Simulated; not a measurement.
**Compressing YSe: a fit and a missing row**

YSe, Fm-3m, a = 5.759 Å. The structure is a COD entry; whether it is the stable form wasn't checked. The program: r2SCAN, PAW, 500 eV, Γ-centred 12×12×12 mesh on 2 atoms, Gaussian smearing 0.10 eV; no spin polarisation. Symmetry fixes shape and atoms, so the cell is only scaled; pressure is positive in compression.

| V (Å³/atom) | P (GPa) |
| --- | --- |
| 21.011 | ? |
| 21.727 | 9.72 |
| 22.443 | 5.95 |
| 23.160 | 2.73 |
| 23.876 | 0.00 |
| 24.592 | -2.33 |
| 25.308 | -4.32 |
| 26.263 | -6.51 |

Take V0 = 23.876 Å³/atom, fit the third-order Birch–Murnaghan form to the other rows, and predict the missing pressure.

With the Eulerian strain f = ½[(V0/V)^(2/3) − 1] and y = P/[3f(1 + 2f)^(5/2)], the form is the line y = B0 + 1.5 B0 (B0′ − 4) f. Rows (f, y): 0.03245, 85.3; 0.02106, 84.9; 0.01025, 84.4; -0.00975, 83.7; -0.01904, 83.3; -0.03077, 82.7. Means f = 0.0007000, y = 84.050; Σ(Δf)² = 0.003003, ΣΔfΔy = 0.1213; the slope is their ratio. y = 84.02 + 40.39 f GPa, so B0 = 84.0 GPa and B0′ = 4 + 2 × (40.39)/(3 × 84.02) = 4.32. At V = 21.011, f = 0.04448, y = 85.82 and P = 14.17 GPa. The run gave 14.16 GPa, so the fit is 0.01 GPa too high, a small miss on the scale of the series.

The cell has an odd number of electrons and ran without spin polarisation, so a magnetic or disproportionated state may lie lower.

Wall times with 2 atoms in the input, where recorded: r2SCAN single point (7 runs), 7 to 12 s each; r2SCAN cell relaxation, 39 s. They ran on one thread of Arm Neoverse V1. Launch command: `dft run input.yaml --threads 1 --pin off --max-ram 2560MiB --backend cpu --events-out ev --progress --plain --runs-dir out`. The times give a sense of scale, and aren't a controlled comparison. The hosts were shared, and the program was a development build.
